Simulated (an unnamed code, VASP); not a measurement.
**Two plane-wave programs on ZrN**

The input INCAR:

```
ALGO = Normal ; EDIFF = 1E-6
ENCUT = 550 ; GGA = PS
ISIF = 2 ; ISMEAR = 0
LASPH = True ; LCHARG = False
LREAL = False ; LWAVE = False
NBANDS = 16 ; NELM = 80
PREC = Accurate ; SIGMA = 0.1
```

The input KPOINTS:

```
k-points
0
Gamma
  10 10 10
```

POSCAR

```
ZrN
1.0
    0.0000000000      2.3000000000      2.3000000000
    2.3000000000      0.0000000000      2.3000000000
    2.3000000000      2.3000000000      0.0000000000
Zr N
1 1
Direct
    0.5000000000      0.5000000000      0.5000000000
    0.0000000000      0.0000000000      0.0000000000
```

input.yaml

```yaml
crystal:
  lattice:
    - [0.0, 2.3, 2.3]
    - [2.3, 0.0, 2.3]
    - [2.3, 2.3, 0.0]
  atoms:
    - { symbol: Zr, position: [0.5, 0.5, 0.5] }
    - { symbol: "N", position: [0.0, 0.0, 0.0] }
hamiltonian:
  xc: pbesol
  pseudopotentials: { kind: paw }
kpoints:
  mp_grid: { grid: [10, 10, 10] }
scf:
  occupations: { method: gaussian, width: 0.1 }
output:
  forces: true
  stress: true
  eigenvalues: true
```

Alike in both runs: task single point; functional PBEsol; k mesh 10 × 10 × 10; occupations gaussian, width 0.1 eV; no spin polarisation.

```csv
,VASP,unnamed code
version,VASP 6.6.1,unnamed code
potentials or method,"VASP PAW PBE potentials, release 64 (Zr_sv_GW, N_GW)",unnamed-code PAW
plane-wave cutoff (eV),550,420
valence electrons in the cell,17,17
```

```csv
,VASP,unnamed code,unnamed code less VASP
gap on the k mesh at the Fermi level (eV),none,none,-
pressure (GPa),-8.4,-7.9,+0.50
```

A gap of «none» marks a metal or a gap that the smearing closes. With one functional, cell and mesh, what is left measures potentials, basis and numerics.

Caveats: the PAW data sets were made with another functional, which shifts forces and pressure a little (VASP); the pressure holds a Pulay correction of +0.4 GPa for the finite cutoff (unnamed code); the PAW data sets come from PBE, with cores solved anew for the run's functional, which leaves a small shift of forces and pressure (unnamed code).

Time and hardware:

|  | VASP | unnamed code |
| --- | --- | --- |
| wall time | not given | 0.57 s |
| run on | 1 core | 2 threads |
| processor | Intel Xeon Platinum 8488C (Sapphire Rapids) | Intel Xeon 6975P-C (Granite Rapids) |
| launch command | `mpirun -np 1 vasp_std > vasp.out` | `dft run input.yaml --threads 2 --pin off --max-ram 5632MiB --backend cpu --events-out ev --progress --plain --runs-dir out` |

Each time is that of a single run on a shared host, so it is rough. A run may also have computed things that aren't shown. The unnamed code was a development build.
